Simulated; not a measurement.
## LaMgNi₄

Level of theory: DFT, PBE, scalar-relativistic, collinear spin; plane waves to 420 eV with PAW datasets, 8×8×8 k-mesh, Gaussian smearing of 0.05 eV; PAW files: the program's generated set soft_2.

```
CELL_PARAMETERS angstrom
0.00000 3.57296 3.57296
3.57296 0.00000 3.57296
3.57296 3.57296 0.00000
ATOMIC_POSITIONS crystal
La 0.00000 0.00000 0.00000
Mg 0.75000 0.75000 0.75000
Ni 0.37673 0.86980 0.37673
Ni 0.37673 0.37673 0.37673
Ni 0.37673 0.37673 0.86980
Ni 0.86980 0.37673 0.37673
```

The chain of runs began from a structure of the Materials Project database, expanded in volume; all values here are this work's own. Such entries can be computed or ordered models and not known phases.

Magnetic state: ferromagnetic, site spin moments Ni 0.12 μB.

The cell has space group F-43m (read at 0.01 Å). In it the stress is 0.00, 0.00, 0.00, 0.00, 0.00, 0.00 GPa and the largest force component 0.001 eV/Å. Each change below starts from this cell, without further relaxation. Stress is in GPa, positive in compression, in the order xx, yy, zz, yz, xz, xy; energies are counted from the cell above and are free energies with the smearing's entropy, which match forces and stress in a metal.

What happens when atom 4 (Ni) is moved by 0.20 Å along z?

The energy changes by 119.0 meV per cell, and the force on it along the shift is -1.225 eV/Å (−F/u = 6.13 eV/Å²). Stress: 0.99, 0.99, 0.46, 0.69, 0.69, -0.13.
```tsv
atom	Fx (eV/Å)	Fy	Fz
La1	-0.082	-0.082	0.209
Mg2	-0.029	-0.029	0.090
Ni3	0.381	0.004	0.421
Ni4	-0.266	-0.266	-1.225
Ni5	-0.008	-0.008	0.085
Ni6	0.004	0.381	0.421
```
In a harmonic crystal the energy would rise by −½F·u = ½ × 6.13 × 0.20² eV = 122.5 meV, which matches.

One atom was moved along a Cartesian axis, and these forces appeared. Which atom, and about how far?
| atom | Fx (eV/Å) | Fy | Fz |
| --- | --- | --- | --- |
| La1 | 0.061 | -0.061 | 0.159 |
| Mg2 | 0.007 | -0.007 | 0.017 |
| Ni3 | 0.001 | -0.001 | 0.054 |
| Ni4 | -0.003 | 0.198 | 0.223 |
| Ni5 | -0.198 | 0.003 | 0.223 |
| Ni6 | 0.132 | -0.132 | -0.676 |

Atom 6 (Ni) is moved by 0.12 Å along z; the energy changes by 40.8 meV per cell.

What stress follows from an engineering strain of 2 % in xz, atoms carried along?

0.04, 0.02, 0.04, 0.00, -1.32, 0.00 GPa; the energy changes by 7.5 meV per cell.
```
atom  Fx (eV/Å)      Fy      Fz
 La1      0.000  -0.078   0.000
 Mg2      0.000   0.114   0.000
 Ni3     -0.026  -0.007  -0.026
 Ni4      0.026  -0.007   0.026
 Ni5      0.023  -0.011  -0.023
 Ni6     -0.023  -0.011   0.023
```
The change of the stress over the strain gives a clamped-atom stiffness of about 66 GPa for this component.
In a harmonic crystal the energy would rise by V(½Cε² − σ₀ε), with σ₀ the stress of the unstrained cell, = 7.5 meV, which matches.

What stress follows from an engineering strain of 3 % in yy, atoms carried along?

-2.35, -4.30, -2.35, 0.00, 0.00, 0.00 GPa; the energy changes by 37.7 meV per cell.
| atom | Fx (eV/Å) | Fy | Fz |
| --- | --- | --- | --- |
| La1 | 0.000 | 0.000 | 0.000 |
| Mg2 | 0.000 | 0.000 | 0.000 |
| Ni3 | -0.029 | -0.029 | -0.029 |
| Ni4 | 0.029 | -0.029 | 0.029 |
| Ni5 | -0.029 | 0.029 | 0.029 |
| Ni6 | 0.029 | 0.029 | -0.029 |
The change of the stress over the strain gives a clamped-atom stiffness of about 143 GPa for this component, a secant value that lies under the elastic constant in tension and over it in compression, by several per cent for each per cent of strain.
In a harmonic crystal the energy would rise by V(½Cε² − σ₀ε), with σ₀ the stress of the unstrained cell, = 36.7 meV, which matches.

All atoms and the cell are disturbed at random:
```
CELL_PARAMETERS angstrom
0.09095 3.61024 3.50350
3.62704 0.00444 3.59002
3.60517 3.67489 0.02630
ATOMIC_POSITIONS crystal
La 0.01560 0.98071 0.00097
Mg 0.72627 0.73966 0.75919
Ni 0.41361 0.85072 0.36070
Ni 0.34850 0.39484 0.37574
Ni 0.38983 0.40257 0.86640
Ni 0.85618 0.38150 0.38700
```
Give the energy change, the stress and the forces.

418.6 meV per cell; stress 1.54, 0.59, 1.88, 1.10, -3.10, -3.61 GPa.
```tsv
atom	Fx (eV/Å)	Fy	Fz
La1	0.878	-0.871	-0.032
Mg2	-0.327	0.704	0.785
Ni3	0.918	-0.897	-0.017
Ni4	-0.132	0.714	0.144
Ni5	-0.270	-0.114	-1.024
Ni6	-1.067	0.464	0.143
```

These numbers lack spin–orbit coupling. The run wasn't fully tested for a lower electronic state. So small a moment in a metal hangs on mesh and smearing, and semilocal functionals can overstate it, so the real crystal may have none. Site moments are of spin, integrated over atomic spheres.

Run times: 6 timed runs behind this (inputs of 6 atoms) took 63 s to 5.6 min of wall time each (median 2.4 min), on 4 threads of Arm Neoverse N1. Launch command: `dft run input.yaml --threads 4 --pin off --max-ram 7168MiB --backend cpu --events-out ev --progress --plain --runs-dir out`. The hosts were shared, so the times are rough. The program was a development build.
